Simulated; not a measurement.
Bi2Te2Se:

```
Bi Te Se
1.0
     2.16097    1.24764   10.58557
    -2.16097    1.24764   10.58557
     0.00000   -2.49527   10.58557
Bi Te Se
2 2 1
Cartesian
  0.0000 0.0000 12.4398
  0.0000 0.0000 19.3169
  0.0000 0.0000 24.7831
  0.0000 0.0000 6.9736
  0.0000 0.0000 0.0000
```

The cell is a database's computed one.

Base run:

| Quantity | Value |
| --- | --- |
| Program | unnamed code |
| Functional | revPBE |
| Potentials or basis | all-electron LAPW, scalar-relativistic |
| Cutoff | 190 eV (chosen from the basis error) |
| Basis error allowed | 0.002 eV/atom |
| k mesh | 7 × 7 × 7 |
| Occupations | fermi-dirac, width 0.05 eV |
| Spin | no spin polarisation |

Its results: band gap on the k mesh 0.53 eV, direct; pressure 1.9 GPa; largest force 0.165 eV/Å.

Q: The run is repeated on the same cell with these changes: functional from revPBE to BLYP. What comes out?

A: Band gap on the k mesh 0.52 eV, direct; pressure 4.0 GPa; largest force 0.346 eV/Å.

Caveats: spin-orbit coupling is left out, which as a rule narrows the gap of such compounds by several tenths of an eV.

Wall time of the runs with 5 atoms in the input: revPBE band structure, 12 s; BLYP band structure, 12 s. They ran on 4 threads of AMD EPYC 9R45 (Zen 5). The times give a sense of scale, and aren't a controlled comparison. The hosts were shared with other jobs. The program was a development build.
